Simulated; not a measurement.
This script for a calculation of the elastic constants of SnP, space group I4mm with the DFT code, driven from Python holds a mistake.

Script `snp.py`:
```python
"""Elastic constants of SnP."""

import dft as az
import numpy as np

SMEARING = "fermi_dirac"
SMEARING_WIDTH = 0.05
FUNCTIONAL = "pbesol"
CUTOFF_EV = 420
KGRID = (16, 16, 16)


def main() -> None:
    lattice = az.Lattice.of(
        (-1.9155, 1.9155, 2.9815),
        (1.9155, -1.9155, 2.9815),
        (1.9155, 1.9155, -2.9815),
    )
    sites = [
        ("Sn", (0.0, 0.0, 0.0)),
        ("P", (0.428, 0.428, 0.0)),
    ]
    cell = az.Crystal(lattice=lattice)
    for symbol, position in sites:
        cell = cell.atom(symbol, position)

    job = (
        cell.calculation()
        .occupations(SMEARING, width=SMEARING_WIDTH)
        .functional(FUNCTIONAL)
        .pseudopotentials("paw")
        .basis(CUTOFF_EV)  # plane waves up to this kinetic energy
        .kpoints(*KGRID)
    )
    out = job.elastic("clamped_ion", amplitude=0.2).run(threads=1)
    elastic = out.elastic

    print("C_ij (GPa), Voigt order xx yy zz yz xz xy")
    for row in elastic.c_gpa:
        print(" ".join(f"{value:8.1f}" for value in row))
    print("smallest eigenvalue of C:", round(elastic.stability.min_eigenvalue_gpa, 1), "GPa; stable:", elastic.stability.stable)
    # averaged moduli need a positive definite tensor
    if elastic.stability.min_eigenvalue_gpa > 0:
        m = elastic.moduli
        anisotropy = 5 * m.g_voigt_gpa / m.g_reuss_gpa + m.k_voigt_gpa / m.k_reuss_gpa - 6
        print(f"Voigt K {m.k_voigt_gpa:.1f} G {m.g_voigt_gpa:.1f}; Reuss K {m.k_reuss_gpa:.1f} G {m.g_reuss_gpa:.1f}; universal anisotropy index {anisotropy:.3f}")
        S = np.linalg.inv(elastic.c_gpa)
        print("Young modulus along x, y, z (GPa):", np.round(1 / np.diag(S)[:3], 1))
        print("linear compressibility along x, y, z (1/TPa):", np.round(1000 * S[:3, :3].sum(axis=1), 2))


if __name__ == "__main__":
    main()
```

```console
$ python snp.py
Traceback (most recent call last):
  File "snp.py", line 53, in <module>
    main()
    ~~~~^^
  File "snp.py", line 35, in main
    out = job.elastic("clamped_ion", amplitude=0.2).run(threads=1)
  ...
dft.RefusalError: invalid value for `elastic.amplitude`: must be finite and in (0, 0.1); got 0.2
$ echo $?
1
```
(Library frames cut from the traceback.)

What is wrong, and how is it mended?

The fault: amplitude far too large. Mended:

```diff
--- before
+++ after
@@ -34,3 +34,3 @@
     )
-    out = job.elastic("clamped_ion", amplitude=0.2).run(threads=1)
+    out = job.elastic("clamped_ion", amplitude=0.003).run(threads=1)
     elastic = out.elastic
```

With that change:

Running `python snp.py` prints:
```text
C_ij (GPa), Voigt order xx yy zz yz xz xy
   159.4     65.1     11.5      0.0      0.0      0.0
    65.1    159.4     11.5     -0.0      0.0      0.0
    15.0     15.0    197.2      0.0      0.0      0.0
     0.0      0.0      0.0     25.1      0.0     -0.0
    -0.0     -0.0     -0.0      0.0     25.1     -0.0
     0.0      0.0     -0.0      0.0      0.0     81.3
smallest eigenvalue of C: 25.1 GPa; stable: True
Voigt K 77.7 G 54.6; Reuss K 77.6 G 40.4; universal anisotropy index 1.760
Young modulus along x, y, z (GPa): [132.5 132.5 195.7]
linear compressibility along x, y, z (1/TPa): [4.23 4.23 4.43]
```

The cell isn't relaxed first, so the values belong to this volume. A positive definite tensor excludes instabilities under uniform strain alone; phonons elsewhere in the zone can still be imaginary. The cell stands under an uneven stress, so these stress-strain coefficients aren't symmetric, and eigenvalues smaller than that stress decide nothing. These are clamped-ion constants: where atoms have free coordinates under strain, the relaxed-ion ones can be far smaller or negative, so this tensor doesn't settle whether the crystal is stable. The starting cell is as deposited in a crystallographic database; the results hold for this polymorph, which needn't be the stable one. Shear constants of a metal converge slowly with the k-point mesh and can be wrong in sign on a coarse one; the constants belong to the cell that was strained. Timing: 8.9 min on 1 thread of Arm Neoverse V2, with other jobs on the host, peak memory 1.1 GiB.

(A comment or docstring line of the script was reworded after the run, the code is as it ran; lines on the test bed's own set-up are left out of the output.)
